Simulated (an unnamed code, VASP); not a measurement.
## SbPt: VASP beside the unnamed code

```
Pt Sb
1.0
     4.20080    0.00000    0.00000
    -2.10040    3.63800    0.00000
     0.00000    0.00000    5.57728
Pt Sb
2 2
Direct
  0.00000 0.00000 0.50000
  0.00000 0.00000 0.00000
  0.66667 0.33333 0.75000
  0.33333 0.66667 0.25000
```

Change from the starting cell: volume scaled by 1.06.

Alike in both runs: task single point; functional PBE; k mesh 8 × 8 × 5; occupations fermi-dirac, width 0.05 eV; no spin polarisation.

|  | VASP | unnamed code |
| --- | --- | --- |
| version | VASP 6.6.1 | unnamed code |
| potentials or method | VASP PAW PBE potentials, release 64 (Pt, Sb) | unnamed-code PAW |
| plane-wave cutoff (eV) | 520 | 420 |
| valence electrons in the cell | 30 | 66 |

The unnamed code gave:

| Quantity | Value |
| --- | --- |
| gap on the k mesh at the Fermi level (eV) | none |
| pressure (GPa) | 1.2 |
| largest component of the traceless stress (GPa) | 0.50 |

Q: What did VASP give for the same quantities?

A: gap on the k mesh at the Fermi level (eV): none; pressure (GPa): 0.8; largest component of the traceless stress (GPa): 0.50.

A gap of «none» marks a metal or a gap that the smearing closes. With one functional, cell and mesh, what is left measures potentials, basis and numerics. The two sets of potentials don't hold the same shells in valence.

The runs have no spin-orbit coupling, so splittings on Pt, Sb are missing.

Run times:

- unnamed code: 2.5 s of wall time on 2 threads of an Arm Neoverse V2, started by `dft run input.yaml --threads 2 --pin off --max-ram 5120MiB --backend cpu --events-out ev --progress --plain --runs-dir out`.

Each run was timed once on a host shared with other jobs, which can slow it. A run may also have computed things that aren't shown. The unnamed code was a development build.
